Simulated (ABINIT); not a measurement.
The system is CSO.

```xyz
3
Lattice="2.6007 -3.6279 0.0000 2.6007 3.6279 0.0000 -0.9310 0.0000 4.1416" Properties=species:S:1:pos:R:3 pbc="T T T"
S     0.6916    0.0000    4.1354
O     3.6703    0.0000    1.8075
C     2.7876    0.0000    1.0286
```

The cell comes from a database or a generator and needn't be the stable form of this composition.

Base run:

- Program: ABINIT 10.8.3 (patched build)
- Functional: LDA
- Potentials or basis: PseudoDojo NC SR LDA v0.4 stringent
- Cutoff: 1143 eV
- k mesh: 5 × 5 × 5
- Occupations: fermi-dirac, width 0.05 eV
- Spin: no spin polarisation

Its results: band gap on the k mesh 4.82 eV, indirect (least direct gap 4.90 eV); pressure -2.2 GPa; largest force 1.310 eV/Å.

Q: The run is repeated on the same cell with these changes: functional from LDA to PBEsol; potentials or basis from PseudoDojo NC SR LDA v0.4 stringent to PseudoDojo NC SR PBEsol v0.4.1 standard. What comes out?

A: Band gap on the k mesh 4.94 eV, indirect (least direct gap 5.01 eV); pressure -0.7 GPa; largest force 1.077 eV/Å.

Caveats: an odd mesh through Γ misses points on the zone boundary, where band edges often lie; forces of over 1 eV/Å show positions far from the minimum, so gaps and moduli don't describe the material at rest.

Not every run made on this cell is shown here.

Wall-clock times with 3 atoms in the input: PBEsol single point, 2.9 min on one thread of Intel Xeon Platinum 8259CL (Skylake/Cascade Lake); LDA single point, 3.3 min on one thread of Intel Xeon Platinum 8488C (Sapphire Rapids). Launch command: `abinit run.abi > log 2>&1`. Each time covers all that its run computed. The hosts were shared with other jobs.
